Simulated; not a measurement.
# YbMn2Sb2 (P-3m1): notebook

Aim: see how the results for YbMn2Sb2 move with the level of theory and the settings. Levels: revPBE, BLYP, PBE. Tasks: relaxation of cell and atoms, single point.

Everything below comes from runs of the program. Logs are shortened: lines on timing, memory, paths and dates and some standing lists are left out, and cuts for length are marked.

**1. The crystal as given**

The structure is trigonal, space group P-3m1 (No. 164). The conventional cell has a = 4.522 Å, b = 4.522 Å, c = 7.439 Å, α = 90.00°, β = 90.00°, γ = 120.00°. Yb (site symmetry -3m) is surrounded by 6 Sb at 3.25 Å. Sb (site symmetry 3m) is surrounded by 4 Mn at 2.68 to 2.76 Å. Mn (site symmetry 3m) is surrounded by 4 Sb at 2.68 to 2.76 Å.

**2. Relaxation of cell and atoms, revPBE, collinear spin, ferromagnetic start**

Contents of input.yaml:

```yaml
crystal:
  lattice:
    - [4.522, 0.0, 0.0]
    - [-2.261, 3.9161668759, 0.0]
    - [0.0, 0.0, 7.439]
  atoms:
    - { symbol: Yb, position: [0.0, 0.0, 0.0], spin: 1.0 }
    - { symbol: Sb, position: [0.6666666667, 0.3333333333, 0.74] }
    - { symbol: Sb, position: [0.3333333333, 0.6666666667, 0.26] }
    - { symbol: Mn, position: [0.6666666667, 0.3333333333, 0.38], spin: 4.0 }
    - { symbol: Mn, position: [0.3333333333, 0.6666666667, 0.62], spin: 4.0 }
hamiltonian:
  xc: revpbe
  pseudopotentials: { kind: paw }
magnetization:
  spin_polarized: true
kpoints:
  mp_grid: { grid: [7, 7, 4] }
scf:
  occupations: { method: fermi_dirac, width: 0.05 }
output:
  forces: true
  stress: true
  write_density: true
  write_potential: true
  elf: true
  volumetric_format: npy
relax:
  f_tol: 0.01
  max_steps: 40
  cell: { stress_tol: 0.05 }
```

Potentials or basis: built-in PAW.

Launch:

```
$ dft run input.yaml --threads 2 --pin off --max-ram 5632MiB --backend cpu --events-out ev --progress --plain --runs-dir out
```

The log of the run:

```text
Warning: where an SCF of this run starts from atoms to list the orders of its open shells, Yb (site 0, from 0) starts with 0.44 μB on its 4f shell and 0.44 μB on its 5d shell, in the place of the 1.00 μB that the deck gives it: its open shells can hold no more by Hund's first rule. To start from spheres of the given moment, type scf.initial_density.shell_occupations: []
Warning: RAYON_NUM_THREADS=2 ignored (pool sized by the plan → 2); use --threads N
Engine: dft, x86_64-unknown-linux-gnu
Pseudopotentials: kind: paw
Pseudopotential: Yb, paw, valence charge 24, recommended cutoff 420 eV (normal), Yb.paw
Pseudopotential: Sb, paw, valence charge 15, recommended cutoff 420 eV (normal), Sb.paw
Pseudopotential: Mn, paw, valence charge 15, recommended cutoff 420 eV (normal), Mn.paw
Functional definition: revPBE
  parameter kappa = 1.245
  parameter beta = 0.06672455060314922
  exchange = pbe_x(kappa = kappa, mu = beta*pi^2/3)
  correlation = pbe_c(beta = beta)
Crystal: 5 atoms, lattice volume = 131.737 Å³
Basis set: ecut = 420 eV, 2563 PW (Γ), exchange–correlation on 64×64×100 points (8 copies of the dense FFT grid, shifted against one another)
Bands: 56, of which v1, the nominal top of the filled ones, is band 42 counted from 1 (41 counted from 0)
Symmetry: 12 space group operations
Space group: P-3m1 (ITA 164), of the structure as read, at distance tolerance 5.1e-5 Å
Magnetic group: BNS 164.85 (UNI 1315), of the structure as read, at distance tolerance 5.1e-5 Å
k-points: 28 of 196
Non-local potential: Yb, projectors of the file, l = 0: 3, l = 1: 2, l = 2: 2, l = 3: 3
Non-local potential: Sb, projectors of the file, l = 0: 2, l = 1: 2, l = 2: 2, l = 3: 2
Non-local potential: Mn, projectors of the file, l = 0: 3, l = 1: 2, l = 2: 3, l = 3: 1
PAW form: soft (Blöchl's): semilocal exchange-correlation on the pseudo side does not see the compensation charge
PAW frozen core: Yb, regenerated for the run's functional, and the local potential with it (the file was generated under x = pbe(κ = 0.804, μ = 0.2195149727645171), c = pbe(β = 0.06672455060314922))
PAW frozen core: Sb, regenerated for the run's functional, and the local potential with it (the file was generated under x = pbe(κ = 0.804, μ = 0.2195149727645171), c = pbe(β = 0.06672455060314922))
PAW frozen core: Mn, regenerated for the run's functional, and the local potential with it (the file was generated under x = pbe(κ = 0.804, μ = 0.2195149727645171), c = pbe(β = 0.06672455060314922))
PAW one-centre angular grid: Yb, 590 points (default); XC on 64 Gauss nodes
PAW one-centre angular grid: Sb, 590 points (default); XC on 64 Gauss nodes
PAW one-centre angular grid: Mn, 590 points (default); XC on 64 Gauss nodes
Initial density: superposition of atomic densities (chi_scale 0.1, normalization cell)
Starting moments: Σ|m| = 9 μB on 3 of 5 sites
Initial wavefunctions: pseudopotential atomic-orbital guess
Functional: x = revpbe(κ = 1.245, μ = 0.2195149727645171), c = pbe(β = 0.06672455060314922)
iter 1 solved again at ethr=1.65e-3 eV; its pass at ethr=3.10e-3 eV (dr2=1.39e0 eV) is discarded
SCF iter   1: F=—  HF=-34589.254201 eV  |F-HF|=—  |Δ(HF+E_count)|=         —  Δρ=2.53e-2 (↑2.53e-2 ↓1.29e-2)  dr2=1.39e0  dr2_m=2.82e-1  M=8.791 μB ∫|m|=8.906 μB  β_m=0.30  ethr=1.65e-3  ⟨swp⟩=1.3  Hψ=16761  notcnv=0
Mixer restart at iter 1: flushing history
preconditioner: auto → Kerker (q_TF=auto, 2.531 Å⁻¹)  [metal: Δε(μ)=0.026 eV  Ē_g=5.590 eV  σ=0.050 eV  W_gap=0.13  n_scr=34 (ndim 8)  ℏωp=20.5 eV  f_vac=0.009  D(μ)=9.04/eV (n_scr^D=98)]
[... 86 lines left out ...]
SCF 4 converged in 12 iterations: F = -34590.441891 eV  dr2 = 4.84e-12
relax step   4: F+E_penalty+E_count = -34590.44189072 eV  Δ(F+E_penalty+E_count) = -1.412e-4 eV  max|allowed force component| = 9.664e-3 eV/Å  Δτ_max = 0.0000 Å  P = +0.004 GPa  Ω = 132.279 Å³  stress off target by 2.52e-2 GPa  SCF on the basis re-selected at this cell (its energy is not comparable with the rows above)  (12 SCF iters)
basis re-selected at this cell: Δ(F+E_penalty+E_count) = -1.412e-4 eV, ΔP = -0.001 GPa vs the last step (what re-selecting the basis moved, of the pressure what is left beyond the Pulay correction that the steps carried, after the strain that the cell walked since its last selection, with what the two solves' SCF thresholds leave and, on support functions, any second-order correction that the steps lacked; it is no measure of the basis error at this ecutwfc). This SCF's stress stands 2.52e-2 GPa from its target on what of the cell is left free (relax.cell.stress_tol is 5.00e-2 GPa) and its largest allowed force component is 9.66e-3 eV/Å (relax.f_tol is 1.00e-2 eV/Å): within both
WARN: an SCF from ferrimagnetic starting moments (1.00, 0.00, 0.00, -4.08, 4.08 Bohr magnetons, atom by atom) was not made, by what the run has read of turns of its moments that order reads lower: the deck asks for what bars it, or types moments that do (magnetization.spin_polarized, in the input reference, names some of the keys), or the run goes by scf.lower_state_search: light, the default, which as a rule tries one only behind a close that has lost an order of both signs, or on which an open d or half-filled 4f shell of a PAW file has lost a moment that was set nearer to Hund's than to what is left; or, under a Hubbard U, one that names an f shell that the input leaves bare beside given moments, or a larger moment for a shell of low spin that is given one. standard, with a start from the atoms, tries one behind each close (in a relaxation, ahead of its steps or at their end). To set out from that order, type those moments (crystal.atoms[].spin; where shells were raised to Hund's moment, beside crystal.symmetry.detect: false) under scf.lower_state_search: light. The bands of the close that named these starting moments, or of the one ahead of a search that led to it (under cold or Methfessel-Paxton smearing those of the Gaussian ahead of it) read a cost of -573.14 meV for the turn to them, carried on from a small turn (-573.14 by the pairs of d shells alone)
SCF converged after 12 iterations
Magnetization: 8.9190 μB (46.4595 up, 37.5405 down)
Absolute magnetization: 9.1608 μB (∫|ρ↑−ρ↓|, with the PAW one-centre terms)
Spin contamination: 0.2745 ħ² per cell (⟨S²⟩ above its minimum at these occupations)
Per-site moments (μB) at R_I (Å): [(0.02575355987940834, 1.3212867752773014), (-0.011334245944732362, 1.1455202730160878), (-0.011334245944732186, 1.145520273016088), (4.083881269040541, 1.145520273016088), (4.083881269040542, 1.1455202730160878)]
Free energy (F): -34590.441891 eV
Harris-Foulkes:  -34590.441891 eV  (|F-HF|=0.00e0)
Internal energy: -34590.397683 eV  (E = F + TS)
E sigma→0 (E₀):  -34590.419787 eV
Entropy (-TS):   -0.044208 eV (-8.842 meV/atom)
Fermi energy:    10.530943 eV
--- Per-component energies (eV) ---
  E_band       = -933.435352
  E_kinetic    = 1367.818091
  E_local      = -14273.157825  (includes V_loc(G=0)·N_el)
  E_nonlocal   = 1776.510560
  E_hartree    = 6184.043311
  E_xc         = -662.981832
  E_vxc        = -679.344788  (∫ρ·V_xc dr)
  E_paw        = -19148.607891  (= ΣΔE_a)
  E_vpaw       = -1493.348069  (= ΣTr[D̂ρ^β])
  E_aug_tail   = -0.000019  (compensation charges beyond the density's cutoff)
  E_ewald      = -9833.833677
  E_core_change = -0.188400  (= ΣΔE_core)
  E_smearing   = -0.044208  (= −TS)
  E_closure    = 0.000000  (closes the sum)
  Σ components = -34590.441891   (vs F -34590.441891, Δ=0.00e0)
--- Forces (eV/Å), atoms counted from 1 ---
  atom   1  Yb    -0.00000000     0.00000000     0.00000000
  atom   2  Sb     0.00000000     0.00000000    -0.00966418
  atom   3  Sb     0.00000000    -0.00000000     0.00966418
  atom   4  Mn     0.00000000     0.00000000     0.00489693
  atom   5  Mn     0.00000000    -0.00000000    -0.00489693
  max |Σ_I F_I| component: 1.85e-17 eV/Å
--- Stress (GPa, compression-positive) ---
        0.019340      -0.000000       0.000000
        0.000000       0.019340      -0.000000
        0.000000      -0.000000      -0.025225
  P = ⅓ Tr σ = 0.0045 GPa (0.045 kbar)
--- Band table (eV; the first three rows and the last of 56) ---
  k-point 0 ↑: bands = ["-71.2621", "-71.2599", "-41.0659", "-39.9804", "-39.9804", "-39.9707", "-39.9707", "-39.9558", "-39.9461", "-17.9585", "-17.9585", "-17.9569", "-17.9569", "-17.9477", "-17.9474", "-17.9302", "-17.9302", "-17.9290", "-17.9290", "-13.4595", "-13.4243", "-13.4243", "0.0863", "1.2069", "5.5893", "6.7591", "6.7591", "6.8391", "6.8391", "6.9307", "7.4394", "7.4394", "7.8242", "7.8939", "7.8939", "10.0233", "10.0233", "10.0261", "10.1005", "10.1005", "10.1831", "10.1864", "10.1864", "10.2134", "11.4356", "11.7090", "11.7090", "12.1805", "12.5745", "12.6208", "13.0359", "13.0359", "14.0979", "14.0979", "15.0124", "15.0124"]
  k-point 1 ↑: bands = ["-71.2621", "-71.2599", "-41.0659", "-39.9804", "-39.9804", "-39.9707", "-39.9707", "-39.9558", "-39.9461", "-17.9588", "-17.9588", "-17.9566", "-17.9566", "-17.9478", "-17.9473", "-17.9301", "-17.9301", "-17.9291", "-17.9291", "-13.4596", "-13.4243", "-13.4243", "0.2140", "0.9951", "5.8177", "6.7164", "6.7164", "6.8674", "6.8674", "7.0147", "7.4697", "7.4697", "7.8157", "7.8821", "7.8821", "9.9067", "10.0472", "10.0472", "10.1802", "10.1802", "10.1804", "10.1953", "10.1953", "10.2134", "10.4815", "11.3691", "11.3691", "12.3251", "12.7436", "13.1395", "13.1395", "13.6455", "14.3017", "14.3017", "15.3129", "15.3129"]
  k-point 2 ↑: bands = ["-71.2621", "-71.2599", "-41.0659", "-39.9804", "-39.9804", "-39.9707", "-39.9707", "-39.9558", "-39.9461", "-17.9591", "-17.9591", "-17.9563", "-17.9563", "-17.9478", "-17.9472", "-17.9301", "-17.9301", "-17.9292", "-17.9292", "-13.4596", "-13.4243", "-13.4243", "0.5144", "0.6169", "6.0425", "6.6861", "6.6861", "6.8844", "6.8844", "7.1527", "7.4994", "7.4994", "7.8081", "7.8698", "7.8698", "9.5086", "10.0533", "10.0533", "10.1652", "10.1852", "10.1852", "10.2133", "10.2236", "10.3623", "10.3623", "11.0226", "11.0226", "12.2674", "12.8235", "13.1367", "13.1367", "14.6904", "14.7757", "14.7757", "15.3988", "15.3988"]
  k-point 27 ↓: bands = ["-66.9184", "-66.9179", "-41.0618", "-35.6896", "-35.6893", "-35.6868", "-35.6738", "-35.6730", "-35.6719", "-17.9600", "-17.9588", "-17.9586", "-17.9573", "-17.9457", "-17.9456", "-17.9328", "-17.9326", "-17.9324", "-17.9320", "-13.4322", "-13.4274", "-13.4210", "1.3997", "1.4916", "6.5445", "6.6529", "7.3997", "7.7296", "8.6196", "8.6476", "10.1299", "10.1305", "10.1412", "10.1639", "10.1743", "10.1814", "10.1982", "10.4608", "10.7376", "10.7788", "10.9302", "11.3417", "11.6125", "11.7056", "12.0582", "12.2075", "12.4537", "13.7149", "13.8766", "14.5103", "14.7782", "15.5236", "15.6161", "15.7614", "16.2560", "16.8854"]
--- Relaxed structure (3 steps of the walk, 3 accepted, 1 SCFs on fresh bases) ---
  F+E_penalty+E_count = -34590.44189072 eV   max|allowed force component| = 9.664e-3 eV/Å   (the final SCF, on the basis selected at the relaxed cell)
  cell:  # Å, volume = 132.2791 Å³
    - [4.5218314488563705, -2.2821333176932933e-34, 0.0]
    - [-2.2609157244281852, 3.9160209063410107, -4.940963569863137e-34]
    - [0.0, -9.385664390949296e-34, 7.470192900792495]
  atoms:
    - { symbol: Yb, position: [4.3104089530724e-35, 6.065404446095501e-35, 1.8655448054596663e-19] }
    - { symbol: Sb, position: [0.6666666666666666, 0.3333333333333333, 0.7515608727896123] }
    - { symbol: Sb, position: [0.3333333333333333, 0.6666666666666666, 0.2484391272103877] }
    - { symbol: Mn, position: [0.6666666666666666, 0.3333333333333333, 0.3751651817827847] }
    - { symbol: Mn, position: [0.3333333333333333, 0.6666666666666666, 0.6248348182172154] }
```

It took 2.2 min on 2 threads of Intel Xeon Platinum 8259CL at 2.50GHz (Skylake/Cascade Lake), shared host; peak memory 0.75 GiB.

Results:

- Free energy: -34590.4419 eV
- Relaxed volume: 26.46 Å³/atom
- Relaxed cell: a = 4.522 Å, b = 4.522 Å, c = 7.470 Å, α = 90.00°, β = 90.00°, γ = 120.00°
- Space group after relaxing (to 0.05 Å): P-3m1 (No. 164)
- Energy gained by relaxing: 13.5 meV/atom
- Ionic steps: 4
- Pressure after relaxing: 0.0 GPa
- Largest force after relaxing: 0.010 eV/Å
- Band gap on the k mesh: none (metal or under the smearing width)
- Net moment: 8.92 μB per cell
- Absolute moment: 9.16 μB per cell
- Site moments: Yb +0.03; Sb -0.01; Mn +4.08 μB

Forces in eV/Å, atoms in the order of the input:
```
Yb   0.000  0.000  0.000
Sb   0.000  0.000 -0.010
Sb   0.000  0.000  0.010
Mn   0.000  0.000  0.005
Mn   0.000  0.000 -0.005
```

The path:
```csv
step,energy change (eV),largest force (eV/Å),volume (Å³)
1,0.0000,0.6398,131.74
2,-0.0578,0.2445,131.70
3,-0.0675,0.0097,132.28
4,-0.0676,0.0097,132.28
```

Final structure:
```cif
data_structure
_symmetry_space_group_name_H-M 'P 1'
_symmetry_Int_Tables_number 1
_cell_length_a 4.5218
_cell_length_b 4.5218
_cell_length_c 7.4702
_cell_angle_alpha 90.000
_cell_angle_beta 90.000
_cell_angle_gamma 120.000
_cell_volume 132.28
loop_
_atom_site_label
_atom_site_type_symbol
_atom_site_fract_x
_atom_site_fract_y
_atom_site_fract_z
_atom_site_occupancy
Yb1 Yb 0.00000 0.00000 0.00000 1
Sb1 Sb 0.66667 0.33333 0.75156 1
Sb2 Sb 0.33333 0.66667 0.24844 1
Mn1 Mn 0.66667 0.33333 0.37517 1
Mn2 Mn 0.33333 0.66667 0.62483 1
```

Levels at points of the mesh, in eV from the Fermi level:
Spin up:
| k point | band 43 | band 44 | band 45 | band 46 | band 47 | band 48 | band 49 | band 50 | band 51 | band 52 |
| --- | --- | --- | --- | --- | --- | --- | --- | --- | --- | --- |
| (0.00, 0.00, 0.00) | -0.34 | -0.32 | 0.90 | 1.18 | 1.18 | 1.65 | 2.04 | 2.09 | 2.50 | 2.50 |
| (0.00, 0.00, -0.50) | -0.31 | -0.17 | -0.17 | 0.49 | 0.49 | 1.74 | 2.29 | 2.61 | 2.61 | 4.16 |
Spin down:
```
            k point  band 33  band 34  band 35  band 36  band 37  band 38  band 39  band 40  band 41  band 42
 (0.00, 0.00, 0.00)    -0.37    -0.34    -0.34    -0.34    -0.30     0.17     0.17     1.01     1.21     1.21
(0.00, 0.00, -0.50)    -0.38    -0.34    -0.34    -0.34    -0.32     0.42     0.42     0.92     0.92     1.03
```

Caveat: the magnetic or orbital state may not be the lowest; the plane-wave basis is chosen anew once the cell has moved, so the energies of steps on either side of that aren't comparable; spin-orbit coupling is left out, which moves the levels of the heavy elements; without U or exact exchange the f levels are misplaced, which can shift volumes; only a ferromagnetic start was run, and an antiferromagnetic order may lie lower in energy; the PAW data sets come from PBE, with cores solved anew for the run's functional, which leaves a small shift of forces and pressure.

(Continued in part 2 of 2.)
